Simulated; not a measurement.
Theory: DFT PBE, scalar-relativistic, plane waves, PAW. All cells share a 420 eV cutoff and Γ-centred k meshes spaced at most about 0.3 Å⁻¹ (about 0.25 or finer for metals, 2π included). Collinear spin in cells that started with moments and kept them past the coarse steps, no spin elsewhere.

All energies are static (0 K, no zero-point motion).

Compare these two cells of MoRh3, each relaxed at this level.

A. (site moments under 0.1 μB)

```cif
data_structure
_symmetry_space_group_name_H-M 'P-6m2'
_symmetry_Int_Tables_number 187
_cell_length_a 2.7556
_cell_length_b 2.7556
_cell_length_c 8.7946
_cell_angle_alpha 90.000
_cell_angle_beta 90.000
_cell_angle_gamma 120.000
_cell_volume 57.83
loop_
_atom_site_label
_atom_site_type_symbol
_atom_site_symmetry_multiplicity
_atom_site_Wyckoff_symbol
_atom_site_fract_x
_atom_site_fract_y
_atom_site_fract_z
_atom_site_occupancy
Mo1 Mo 1 a 0.00000 0.00000 0.00000 1
Rh1 Rh 1 b 0.00000 0.00000 0.50000 1
Rh2 Rh 2 i 0.66667 0.33333 0.24501 1
```

B. (no spin)

```cif
data_structure
_symmetry_space_group_name_H-M 'P6_3/mmc'
_symmetry_Int_Tables_number 194
_cell_length_a 5.4981
_cell_length_b 5.4981
_cell_length_c 4.3670
_cell_angle_alpha 90.000
_cell_angle_beta 90.000
_cell_angle_gamma 120.000
_cell_volume 114.32
loop_
_atom_site_label
_atom_site_type_symbol
_atom_site_symmetry_multiplicity
_atom_site_Wyckoff_symbol
_atom_site_fract_x
_atom_site_fract_y
_atom_site_fract_z
_atom_site_occupancy
Mo1 Mo 2 c 0.33333 0.66667 0.25000 1
Rh1 Rh 6 h 0.83303 0.66606 0.25000 1
```

Problem. Which would you expect to be lower, and how large is the difference?

Solution. B is lower, by 160 meV/atom. A has Mo and Rh ordered on hcp sites, space group P-6m2 (No. 187), 14.5 Å³/atom and no gap on its mesh; B has the Ni3Sn (D0_19) type, space group P6_3/mmc (No. 194), 14.3 Å³/atom and no gap. Counting all near atoms (those within 1.25 times the shortest distance at each site), A and B both have Mo 12, Rh 12. Origin: A is a Materials Project cell, relaxed; B is a cell as deposited in COD, relaxed.

Run times: of two of the runs behind this (PBE cell relaxation; inputs of 4 to 8 atoms), the shorter took 3.5 min of wall time and the longer 8.6 min, on one thread of Arm Neoverse V2. Launch command: `dft run input.yaml --threads 1 --pin off --max-ram 2560MiB --backend cpu --events-out ev --progress --plain --runs-dir out`. The hosts were shared with other jobs. The program was a development build.
